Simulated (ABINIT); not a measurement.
# TaVN2 (P1) in ABINIT: single point with PBEsol

Aim: the single point of TaVN2 with PBEsol.

Everything below comes from runs of ABINIT 10.8.3 (patched build). Logs are shortened: lines on timing, memory, paths and dates and some standing lists are left out, and cuts for length are marked. The log counts tension as positive stress, the text compression.

## (1) The cell of the first run

The typed cell holds 4 atoms: a = 3.050 Å, b = 3.050 Å, c = 4.296 Å, α = 90.00°, β = 90.00°, γ = 90.00°.

The cell comes from a database or a generator and needn't be the stable form of this composition.

## (2) Single point, PBEsol, collinear spin, ferromagnetic start (atoms moved at random, drawn with an rms of 0.05 Å)

File run.abi:

```
# Pseudopotentials
pp_dirpath "./"
pseudos "Ta.GGA_PBE-JTH.xml, V.GGA_PBE-JTH.xml, N.GGA_PBE-JTH.xml"

# Structure
acell 3.049867 3.049867 4.296062 Angstrom
rprim
     1.0000000000     0.0000000000     0.0000000000
     0.0000000000     1.0000000000     0.0000000000
     0.0000000000     0.0000000000     1.0000000000
ntypat 3
znucl 73 23 7
natom 4
typat 1 2 3 3
xred
    -0.0001430000    -0.0238030000     0.0019060000
     0.4984790000     0.4940960000     0.4925460000
     0.4923570000     0.5018910000     0.0049190000
     0.0071610000     0.0002770000     0.4900320000
chkprim 0
chksymtnons 0
tolsym 1.0e-6

# Plane-wave basis
ecut 26.0
pawecutdg 48.0
pawxcdev 0

# k points
kptopt 1
ngkpt 9 9 6
nshiftk 1
shiftk 0.0 0.0 0.0

# Exchange and correlation
ixc -116133

# Bands and occupations
nband 23
occopt 3
tsmear 0.00183747

# Spin
nsppol 2
spinat
     0.0000000000     0.0000000000     0.0000000000
     0.0000000000     0.0000000000     2.0000000000
     0.0000000000     0.0000000000     0.0000000000
     0.0000000000     0.0000000000     0.0000000000

# SCF cycle
nstep 100
tolvrs 1.0e-9

# Output
iomode 3
prtwf 0
prteig 0
prtebands 0
enunit 2
prtden 1
prtvha 1
prtvclmb 1
prtpot 1
```

Potentials or basis: JTH PAW PBE v2.0.

Launch:

```
$ abinit run.abi > log 2>&1
```

run.abo:

```text
.Version 10.8.3 of ABINIT
 Symmetries : space group P1 (#  1); Bravais aP (primitive triclinic)
================================================================================
 Values of the parameters that define the memory need of the present run
     intxc =       0    ionmov =       0      iscf =      17    lmnmax =      18
     lnmax =       6     mgfft =      40  mpssoang =       3    mqgrid =    3001
     natom =       4  nloc_mem =       2    nspden =       2   nspinor =       1
    nsppol =       2      nsym =       1    n1xccc =       1    ntypat =       3
    occopt =       3   xclevel =       2
       mpw =        1733          nfft =       36000          nkpt =         244
 PAW method is used; the additional fine FFT grid is defined by:
   mgfftf=        54    nfftf =     69984
================================================================================
================================================================================

--------------------------------------------------------------------------------
------------- Echo of variables that govern the present computation ------------
--------------------------------------------------------------------------------
 -outvars: echo values of preprocessed input variables --------
            acell      5.7634133504E+00  5.7634133504E+00  8.1183805999E+00 Bohr
              amu      1.80947900E+02  5.09415000E+01  1.40067400E+01
          chkprim           0
      chksymtnons           0
             ecut      2.60000000E+01 Hartree
           enunit           2
                       outvar_i_n : Printing only first  50 k-points.
              ixc     -116133
                       outvar_i_n : Printing only first  50 k-points.
         kptrlatt        9    0    0      0    9    0      0    0    6
          kptrlen      4.87102836E+01
            natom           4
            nband          23
            ngfft          30      30      40
          ngfftdg          36      36      54
             nkpt         244
           nspden           2
           nsppol           2
            nstep         100
             nsym           1
           ntypat           3
                       prtocc : prtvol=0, do not print more k-points.
                       1.000000  1.000000  1.000000  1.000000  1.000000  1.000000
                       1.000000  1.000000  1.000000  1.000000  1.000000  1.000000
                       1.000000  1.000000  1.000000  1.000000  1.000000  1.000000
                       0.000000  0.000000  0.000000  0.000000  0.000000
                       1.000000  1.000000  1.000000  1.000000  1.000000  1.000000
                       1.000000  1.000000  1.000000  1.000000  1.000000  1.000000
                       1.000000  1.000000  1.000000  1.000000  1.000000  1.000000
                       0.000000  0.000000  0.000000  0.000000  0.000000
                       1.000000  1.000000  1.000000  1.000000  1.000000  1.000000
                       1.000000  1.000000  1.000000  1.000000  1.000000  1.000000
                       1.000000  1.000000  1.000000  1.000000  1.000000  1.000000
                       0.000000  0.000000  0.000000  0.000000  0.000000
                       1.000000  1.000000  1.000000  1.000000  1.000000  1.000000
[... 428 lines left out ...]
 prteigrs : prtvol=0 or 1, do not print more k-points.

 Fermi (or HOMO) energy (eV) =   8.68740   Average Vxc (eV)= -13.24467
 Eigenvalues (   eV  ) for nkpt= 244  k points, SPIN UP:
 kpt#   1, nband= 23, wtk=  0.00206, kpt=  0.0000  0.0000  0.0000 (reduced coord)
 -60.67342  -56.54271  -30.54493  -30.46866  -30.46255  -27.23240  -27.04012  -27.03288
  -9.51191   -7.86205    2.21137    3.64511    4.51689    4.84221    5.70288    5.74645
   5.80328    6.91497    7.00886    7.08327    8.25422    8.39151   10.44564
 prteigrs : prtvol=0 or 1, do not print more k-points.

 Eigenvalues (   eV  ) for nkpt= 244  k points, SPIN DOWN:
 kpt#   1, nband= 23, wtk=  0.00206, kpt=  0.0000  0.0000  0.0000 (reduced coord)
 -60.69258  -55.70179  -29.69524  -29.69140  -29.61351  -27.26177  -27.05888  -27.05092
  -9.46544   -7.81453    2.29285    3.72346    4.56750    4.93717    5.75989    5.78796
   5.84219    7.42755    7.52056    7.53688    8.71860    8.77517   10.52054
 prteigrs : prtvol=0 or 1, do not print more k-points.

--- !EnergyTerms
iteration_state     : {dtset: 1, }
comment             : Components of total free energy in Hartree
kinetic             :  2.77298313804514E+01
hartree             :  2.31189665182689E+01
xc                  : -1.73135505881469E+01
Ewald energy        : -1.26573870298192E+02
psp_core            :  1.40620398918983E+01
local_psp           : -6.09298058847595E+01
PAW spherical_terms : -1.12763653992683E+01
internal            : -1.51182754379749E+02
'-kT*entropy'       : -8.18490428324955E-04
total_energy        : -1.51183572870177E+02
total_energy_eV     : -4.11391459541780E+03
...

--- !EnergyTermsDC
iteration_state     : {dtset: 1, }
comment             : '"Double-counting" decomposition of free energy'
band_energy         : -2.01718500281923E+01
Ewald energy        : -1.26573870298192E+02
psp_core            :  1.40620398918983E+01
xc_dc               : -2.51560391160833E+01
PAW spherical_terms :  6.65696443148026E+00
internal            : -1.51182755119089E+02
'-kT*entropy'       : -8.18490428324955E-04
total_energy_dc     : -1.51183573609518E+02
total_energy_dc_eV  : -4.11391461553629E+03
...

--- !EnergyTermsWithPAWCore
iteration_state     : {dtset: 1, }
comment             : 'Components of total free energy, including PAW core contributions'
Total energy        : -1.66579248037166E+04
Total energy DC     : -1.66579248044559E+04
Total energy (eV)   : -4.53285225890439E+05
Total energy DC (eV): -4.53285225910558E+05
...

 Cartesian components of stress tensor (hartree/bohr^3)
  sigma(1 1)=  2.87384562E-04  sigma(3 2)= -2.27219368E-06
  sigma(2 2)=  2.96403829E-04  sigma(3 1)= -2.87585004E-07
  sigma(3 3)=  3.31225513E-04  sigma(2 1)=  1.23314340E-05

-Cartesian components of stress tensor (GPa)         [Pressure= -8.9735E+00 GPa]
- sigma(1 1)=  8.45514571E+00  sigma(3 2)= -6.68502459E-02
- sigma(2 2)=  8.72050174E+00  sigma(3 1)= -8.46104292E-03
- sigma(3 3)=  9.74499104E+00  sigma(2 1)=  3.62803314E-01

== END DATASET(S) ==============================================================
================================================================================

 -outvars: echo values of variables after computation  --------
            acell      5.7634133504E+00  5.7634133504E+00  8.1183805999E+00 Bohr
           etotal     -1.5118357361E+02
            fcart     -5.0334360074E-03  1.8335876397E-02 -9.3168623928E-03
                       2.4915549970E-03  1.6044492482E-03  7.9936016357E-03
                       6.1520963660E-03 -1.7570922286E-02 -9.7922096231E-03
                      -3.6102153557E-03 -2.3694033592E-03  1.1115470380E-02
           strten      2.8738456158E-04  2.9640382946E-04  3.3122551326E-04
                      -2.2721936760E-06 -2.8758500353E-07  1.2331433988E-05
           xangst     -4.3613098100E-04 -7.2595984201E-02  8.1882941720E-03
                       1.5202946523E+00  1.5069270852E+00  2.1160081539E+00
                       1.5016233665E+00  1.5307007985E+00  2.1132328978E-02
                       2.1840097587E-02  8.4481315900E-04  2.1052078540E+00
             xred     -1.4300000000E-04 -2.3803000000E-02  1.9060000000E-03
                       4.9847900000E-01  4.9409600000E-01  4.9254600000E-01
                       4.9235700000E-01  5.0189100000E-01  4.9190000000E-03
                       7.1610000000E-03  2.7700000000E-04  4.9003200000E-01
 Calculation completed.
```

Run time: 24 min. Hardware: 1 thread of Arm Neoverse V1, shared host; peak memory 0.59 GiB.

Results:

```yaml
Free_energy: -4113.9146 eV
Pressure: -9.0 GPa
Largest_force: 1.089 eV/Å
Band_gap_on_the_k_mesh: none (metal or under the smearing width)
Net_moment: 0.88 μB per cell
Site_moments: Ta -0.03; V +0.81; N +0.01 μB
Valence_electrons_inside_the_program's_atomic_spheres: Ta 10.77; V 11.25; N 2.58, 2.56
```

Forces in eV/Å, atoms in the order of the input:
```
Ta  -0.259  0.943 -0.479
V    0.128  0.083  0.411
N    0.316 -0.904 -0.504
N   -0.186 -0.122  0.572
```

Caveat: the PAW data sets were made with another functional, which shifts forces and pressure a little. The run has no spin-orbit coupling, so splittings on Ta are missing.
